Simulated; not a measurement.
Runs of the program on GaSe. Symmetry: P6_3/mmc, No. 194, hexagonal system. The conventional cell has a = 3.742 Å, b = 3.742 Å, c = 15.919 Å, α = 90.00°, β = 90.00°, γ = 120.00°. Se (site symmetry 3m) has 3 Ga at 2.48 Å as nearest neighbours. Around Ga (site symmetry 3m) lie 1 Ga at 2.32 Å and 3 Se at 2.48 Å.

```csv
level,gap on the mesh (eV),pressure (GPa),largest force (eV/Å)
revPBE,1.32,(b),1.26
PBE,1.21,3.0,1.25
LDA,0.98,-1.8,1.23
PBEsol,(a),0.1,1.24
BLYP,1.16,6.3,1.22
RPBE,1.36,5.0,1.26
```

Alike in all rows: task band structure; potentials or basis built-in PAW; no spin polarisation; cell as given; k mesh 6 × 6 × 2; cutoff (eV) 420; smearing fermi-dirac 0.05 eV.

Q: Fill in the values left out.

A: (a) 1.11; (b) 4.5.

Caveats: forces of over 1 eV/Å show positions far from the minimum, so gaps and moduli don't describe the material at rest; this functional lacks dispersion, which binds the layers, so the pressure and a relaxed spacing across them are unreliable (some runs); the PAW data sets come from PBE, with cores solved anew for the run's functional, which leaves a small shift of forces and pressure (some runs).

A k mesh can miss the band edges, and the runs leave out spin-orbit coupling on Ga, Se.

Wall time of the runs with 8 atoms in the input: PBEsol band structure, 11 s; BLYP band structure, 11 s; RPBE band structure, 11 s; PBE band structure, 11 s; LDA band structure, 19 s; revPBE band structure, 20 s. They ran on 4 threads of Arm Neoverse V2. This isn't a like-for-like benchmark. The hosts were shared, and the program was a development build.
